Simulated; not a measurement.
## Ca2Ta2O7: 43Ca NMR of the central transition

Cell: a structure deposited in the COD, ions relaxed with PBE at fixed cell.

Space group Fd-3m:1 (No. 227); a = 10.3700 Å.

| site | Wyckoff | site symmetry | x | y | z |
| --- | --- | --- | --- | --- | --- |
| Ca | 16c | .-3m | 0.6250 | 0.6250 | 0.1250 |
| Ta | 16d | .-3m | 0.1250 | 0.1250 | 0.6250 |
| O9 | 8a | -43m | 0.5000 | 0.5000 | 0.0000 |
| O11 | 48f | 2.mm | 0.1945 | 0.5000 | 0.0000 |

One atom of each set is listed; the run and its k-mesh use a cell of 22 atoms with edges of 7.33, 7.33, 7.33 Å.

Level of theory: DFT, PBE, plane waves and PAW, scalar-relativistic, 420 eV cutoff, Γ-centred 4×4×4 k-points, Fermi–Dirac smearing 0.02 eV.

43Ca has I = 7/2 and Q = -40.80 mb (Pyykkö 2018); at 23.5 T its Larmor frequency is ν₀ = 67.4 MHz. Only the quadrupole interaction is simulated: positions count from each site's isotropic chemical shift, and J coupling is left out, as are shift anisotropy and dipolar coupling, which fast spinning averages.

Simulated pattern of one Ca site (fast magic-angle spinning, Gaussian broadening 0.2 kHz):

| offset (kHz) | height |
| --- | --- |
| -7.784 | 0 |
| -7.555 | 1 |
| -7.326 | 4 |
| -7.097 | 4 |
| -6.867 | 4 |
| -6.638 | 5 |
| -6.409 | 5 |
| -6.180 | 5 |
| -5.950 | 5 |
| -5.721 | 5 |
| -5.492 | 5 |
| -5.263 | 6 |
| -5.034 | 6 |
| -4.804 | 27 |
| -4.575 | 77 |
| -4.346 | 50 |
| -4.117 | 40 |
| -3.887 | 36 |
| -3.658 | 33 |
| -3.429 | 32 |
| -3.200 | 32 |
| -2.971 | 31 |
| -2.741 | 32 |
| -2.512 | 33 |
| -2.283 | 34 |
| -2.054 | 37 |
| -1.824 | 41 |
| -1.595 | 48 |
| -1.366 | 66 |
| -1.137 | 100 |
| -0.907 | 17 |
| -0.678 | 0 |

(1) Which |C_Q| and η does the pattern imply?

Answers

(1) The pattern spans 6.42 kHz before broadening and its centre of gravity is at -2.99 kHz, which fixes P_Q; the places of the horns and steps fix η. That gives P_Q = 8.90 MHz, |C_Q| = 8.90 MHz and η = 0.00. The sign of C_Q can't be read from the pattern.

An axis of threefold or higher order runs through Ca, so V_zz lies along it and η is zero.

At this cell the PBE pressure is 7 GPa, so with PBE the cell would grow if it were relaxed.

The run behind this (22 atoms in its input) took 30 s of wall time on one thread of Intel Xeon 6975P-C (Granite Rapids), with a peak memory of 0.71 GiB. Command: `dft run input.yaml --threads 1 --pin off --max-ram 3072MiB --backend cpu --events-out ev --progress --plain --runs-dir out`. The host was shared, so the time is rough. The program was a development build.
